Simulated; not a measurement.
## NMR crystallography of KBr with Li replacing K: given against relaxed positions

Start: a supercell of KBr (CsCl type, Pm-3m) built from a computed structure from the Materials Project (it need not be an observed phase), with all atoms left at the host's positions.

Space group Fm-3m (No. 225); a = 16.1740 Å.

| site | Wyckoff | site symmetry | x | y | z |
| --- | --- | --- | --- | --- | --- |
| Li | 4a | m-3m | 0.0000 | 0.0000 | 0.0000 |
| K2 | 24d | m.mm | 0.0000 | 0.2500 | 0.2500 |
| K5 | 8c | -43m | 0.2500 | 0.2500 | 0.2500 |
| K8 | 24e | 4m.m | 0.2500 | 0.5000 | 0.5000 |
| K12 | 4b | m-3m | 0.5000 | 0.5000 | 0.5000 |
| Br17 | 32f | .3m | 0.1250 | 0.1250 | 0.1250 |
| Br21 | 32f | .3m | 0.3750 | 0.3750 | 0.3750 |

One atom of each set is listed; the run and its k-mesh use a cell of 32 atoms with edges of 11.44, 11.44, 11.44 Å.

All values are calculated (DFT, PBE, plane waves and PAW, scalar-relativistic, 420 eV cutoff, Γ-centred 2×2×2 k-points, Fermi–Dirac smearing 0.01 eV), not measured.

The largest force at the start is 0.16 eV/Å. Relaxing the ions at fixed cell moves them by 0.100 Å at most (atom 18, Br) and 0.057 Å rms.

```csv
site,moved (Å),first shell before,first shell after,V_zz before (10²¹ V/m²),η before
Li,0.000,8 Br at 3.50 Å,8 Br at 3.40 Å,0.00,–
K2,0.000,8 Br at 3.50 Å,8 Br at 3.49–3.54 Å,0.013,0.81
K8,0.057,8 Br at 3.50 Å,8 Br at 3.44–3.54 Å,-0.089,0.00
Br17,0.100,"1 Li at 3.50 Å, 7 K at 3.50 Å","1 Li at 3.40 Å, 7 K at 3.44–3.60 Å",2.37,0.00
Br21,0.028,8 K at 3.50 Å,8 K at 3.47–3.54 Å,0.073,0.00
```

**Question.** What are V_zz and η after the relaxation?

**Answer.** 

```csv
site,V_zz after,η after,change of V_zz
Li,0.00,–,0.00
K2,-0.12,0.60,–
K8,-0.18,0.00,-0.09
Br17,2.35,0.00,-0.02
Br21,0.39,0.00,+0.32
```

The largest change of V_zz along a kept axis is on Br21, from 0.073 to 0.39. In per cent, |V_zz| changes by -1 on Br (all sites that start above 0.5). On K2 the largest principal value lies along another axis in the second run, so the two V_zz can't be compared directly. Other sites without a gradient aren't listed.

The defect repeats with the cell of 32 atoms, so it feels its images: sites between two images don't show the values beside a lone defect, and zeros or small values of η there can come from the images' arrangement.
Before: The neighbours have not yet relaxed around the defect (largest force 0.16 eV/Å), so a real crystal will differ.
After: The relaxation keeps the site symmetry m-3m of the start, so the impurity can't leave its site; a start off the site could end lower.

Run times: of two timed runs behind this (inputs of 32 atoms), the shorter took 24 s of wall time and the longer 54 s, on one thread of Intel Xeon 6975P-C (Granite Rapids). Launch command: `dft run input.yaml --threads 1 --pin off --max-ram 3072MiB --backend cpu --events-out ev --progress --plain --runs-dir out`. The machines were shared, so the times are rough. The program was a development build.
